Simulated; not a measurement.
BaSn2

Computed with an electronic-structure code (plane waves, PAW, 420 eV cutoff): PBE, scalar-relativistic, no spin polarisation, Γ-centred 8×8×6 mesh, 0.05 eV Gaussian smearing; PAW files: the program's generated set soft_2.

```
Ba Sn
1.0
     4.75822    0.00000    0.00000
    -2.37911    4.12074    0.00000
     0.00000    0.00000    5.57122
Ba Sn
1 2
Cartesian
  0.0000 0.0000 2.7856
  2.3791 1.3736 4.9915
  0.0000 2.7472 0.5797
```

The chain of runs began from a measured cell (COD), expanded in volume.

The run above is the reference. The same cell was run again with other input settings; several of them aren't fit for production, so the rows show the settings' effect and aren't properties of the material.

```tsv
keys changed	outcome	ΔE (meV/atom)	P (GPa)	gap on the mesh (eV)	cell moment (μB)	largest force component (eV/Å)	SCF iterations	rough core-seconds	new warnings
none (reference)	converged	0.0	0.0	metal	–	0.006	–	–	–
scf.occupations.method: "gaussian" → "methfessel_paxton"	converged	0.0	0.0	metal	–	0.005	6	7	–
hamiltonian.pseudopotentials: {"kind": "nc", "accuracy": "standard"}; scf.lower_state_search: "standard"	converged	–	-1.8	0.15	–	0.076	8	7	cutoff below recommended
basis.ecutwfc: 420 → "51.4 Ry"; scf.occupations.width: 0.05 → null; scf.occupations.method: "gaussian" → "tetrahedron"	converged	-0.3	0.0	metal	–	0.019	8	15	band table not solved further; tetrahedron derivatives may miss energy slope
scf.occupations.method: "gaussian" → "cold"; scf.initial_density.chi_scale: 0.0	converged	0.0	0.0	metal	–	0.004	7	7	–
crystal.symmetry: {"detect": false}	converged	0.0	0.0	metal	–	0.006	6	40	–
```

ΔE is the energy with the smearing extrapolated to zero. It is left out where the change alters the Hamiltonian or the spin treatment. The varied runs start from atomic densities (corrected by the program's trained start where that serves), with the default search for lower states unless a row changes it.

Problem. What happens with these changes: scf.lower_state_search: "off"; kpoints.mp_grid.grid: [8, 8, 6] → [4, 4, 3]?

Solution. outcome converged, ΔE (meV/atom) 2.3, P (GPa) 0.2, gap on the mesh (eV) 0.38, largest force component (eV/Å) 0.008, SCF iterations 6, rough core-seconds 1.6.

Problem. What happens with these changes: basis.ecutwfc: 420 → "14.7 Ry"?

Solution. outcome converged, ΔE (meV/atom) 3611.9, P (GPa) -0.5, gap on the mesh (eV) metal, largest force component (eV/Å) 0.068, SCF iterations 7, rough core-seconds 2.5, new warnings cutoff below recommended.

Other pseudopotential files need their own cutoff; where it is too low, pressure and moments show the cutoff and not the files.

1 further run (cut off, refused for memory, with changed atoms or starts, or in doubt) is left out.

Of the reference: Scalar-relativistic only: spin–orbit splittings of the heavy atoms' levels are missing. The relaxed cell is 5 % larger in volume than the cell of this structure in the Crystallography Open Database (34.65 Å³/atom, 2008).

Hardware used for the timed runs behind this: 2 threads of Arm Neoverse V2. The hosts were shared, and the program was a development build.
